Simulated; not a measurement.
# CaOsO3: convergence with xc grid

Input of the first run (xc grid 1); the others differ in this setting and in those tied to it:

input.yaml

```yaml
crystal:
  lattice:
    - [3.952163, 0.0, 0.0]
    - [0.0, 3.952163, 0.0]
    - [0.0, 0.0, 3.952163]
  atoms:
    - { symbol: Os, position: [0.5, 0.5, 0.5] }
    - { symbol: Ca, position: [0.0, 0.0, 0.0] }
    - { symbol: O, position: [0.0, 0.5, 0.5] }
    - { symbol: O, position: [0.5, 0.0, 0.5] }
    - { symbol: O, position: [0.5, 0.5, 0.0] }
hamiltonian:
  xc: lda
  pseudopotentials: { kind: paw, source: jth, xc_functional: pbe }
kpoints:
  mp_grid: { grid: [6, 6, 6] }
scf:
  occupations: { method: gaussian, width: 0.1 }
output:
  forces: true
  stress: true
  eigenvalues: true
basis:
  xc_grid: 1
```

Potentials or basis: JTH PAW.

Run with:

```sh
$ dft run input.yaml --threads 2 --pin off --max-ram 5632MiB --backend cpu --events-out ev --progress --plain --runs-dir out
```

The cell comes from a database or a generator and needn't be the stable form of this composition.

Hardware: 2 threads of Arm Neoverse V1, with other jobs on the host.

| xc grid | energy less the tightest run, at zero smearing (meV/atom) | SCF cycles | CPU time (s) | peak memory (GiB) |
| --- | --- | --- | --- | --- |
| 1 | 0.00 | 10 | 9.6 | 0.49 |
| 2 | 0.00 | 10 | 10 | 0.5 |
| 3 | 0.00 | 11 | 10 | 0.52 |
| 4 | 0.00 | 11 | 12 | 0.56 |
| 5 | 0.00 | 11 | 12 | 0.67 |

Against the tightest run, the energy stays within 1 meV/atom from 1 on. The tightest run that finished is the yardstick and may itself not be fully converged.

Spin-orbit coupling is left out, which matters for the levels of Os.
